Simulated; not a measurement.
The system is NiO2.

```
Ni O
1.0
     2.79878    0.00000    0.00000
    -1.39939    2.42382    0.00000
     0.00000    0.00000    4.61827
Ni O
1 2
Direct
  0.00000 0.00000 0.50000
  0.33333 0.66667 0.29396
  0.66667 0.33333 0.70604
```

The cell comes from a database or a generator and needn't be the stable form of this composition.

Base run:

| Quantity | Value |
| --- | --- |
| Program | unnamed code |
| Functional | revPBE |
| Potentials or basis | built-in PAW |
| Cutoff | 420 eV (not typed: the program's choice for these potentials) |
| k mesh | 11 × 11 × 6 |
| Occupations | fermi-dirac, width 0.05 eV |
| Spin | collinear spin, ferromagnetic start |
| Starting moments | [1.0, 0.0, 0.0] μB |

Its results: band gap on the k mesh 1.00 eV, indirect (least direct gap 1.25 eV); pressure 6.7 GPa; net moment 0.00 μB per cell; largest force 0.133 eV/Å.

Q: The run is repeated on the same cell with these changes: functional from revPBE to PBEsol. What comes out?

A: Band gap on the k mesh 0.89 eV, indirect (least direct gap 1.15 eV); pressure -4.6 GPa; net moment 0.00 μB per cell; largest force 0.475 eV/Å.

PBEsol binds more tightly than revPBE, so the same cell stands under less pressure.

Caveats: the PAW data sets come from PBE, with cores solved anew for the run's functional, which leaves a small shift of forces and pressure; the starting moments weren't kept.

A k mesh can miss the band edges.

Wall-clock times with 3 atoms in the input: revPBE band structure, 29 s; PBEsol band structure, 30 s. They ran on 2 threads of Intel Xeon at 2.5 GHz (Skylake/Cascade Lake). Launch command: `dft run input.yaml --threads 2 --pin off --max-ram 5632MiB --backend cpu --events-out ev --progress --plain --runs-dir out`. Each time covers all that its run computed. The hosts were shared, and the program was a development build.
